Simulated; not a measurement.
LiPb: computed DOS

```cif
data_structure
_symmetry_space_group_name_H-M 'R-3m:H'
_symmetry_Int_Tables_number 166
_cell_length_a 4.9870
_cell_length_b 4.9870
_cell_length_c 6.1880
_cell_angle_alpha 90.000
_cell_angle_beta 90.000
_cell_angle_gamma 120.000
_cell_volume 133.28
loop_
_atom_site_label
_atom_site_type_symbol
_atom_site_symmetry_multiplicity
_atom_site_Wyckoff_symbol
_atom_site_fract_x
_atom_site_fract_y
_atom_site_fract_z
_atom_site_occupancy
Li1 Li 3 b 0.33333 0.66667 0.16667 1
Pb1 Pb 3 a 0.00000 0.00000 0.00000 1
```

The runs use the primitive cell with vectors (2.494, 1.440, 2.063), (-2.494, 1.440, 2.063), (0.000, -2.879, 2.063) Å, to which the k mesh refers.

The cell is COD entry 1523130, as deposited and not checked against the literature; nothing was relaxed.

No spin–orbit coupling, which matters for the heavy atoms here.

Level of theory: DFT, PBEsol, all-electron LAPW, scalar-relativistic.

Settings: a Γ-centred 10×10×10 k mesh, Fermi–Dirac smearing of 0.03 eV, basis error target 1 meV/atom, no spin polarisation.

States per eV and cell, averaged over 0.6 eV, from -10.6 to 1.8 eV, with energies (bin centres) from the Fermi level; empty bins are left out. 

| E (eV) | total |
| --- | --- |
| -10.4 | 0.07 |
| -9.8 | 0.33 |
| -9.2 | 0.60 |
| -8.6 | 0.82 |
| -8.0 | 0.68 |
| -7.4 | 0.52 |
| -6.8 | 0.22 |
| -6.2 | 0.08 |
| -3.8 | 0.10 |
| -3.2 | 0.52 |
| -2.6 | 0.96 |
| -2.0 | 0.98 |
| -1.4 | 0.90 |
| -0.8 | 0.86 |
| -0.2 | 0.70 |
| 0.4 | 0.69 |
| 1.0 | 0.64 |
| 1.6 | 0.67 |

Cost: the run behind this (2 atoms in its input) took 19 s of wall time on one thread of Arm Neoverse V2, with a peak memory of 0.39 GiB. Launch command: `dft run input.yaml --threads 1 --pin off --max-ram 3072MiB --backend cpu --events-out ev --progress --plain --runs-dir out`. The host was shared, and the program was a development build.
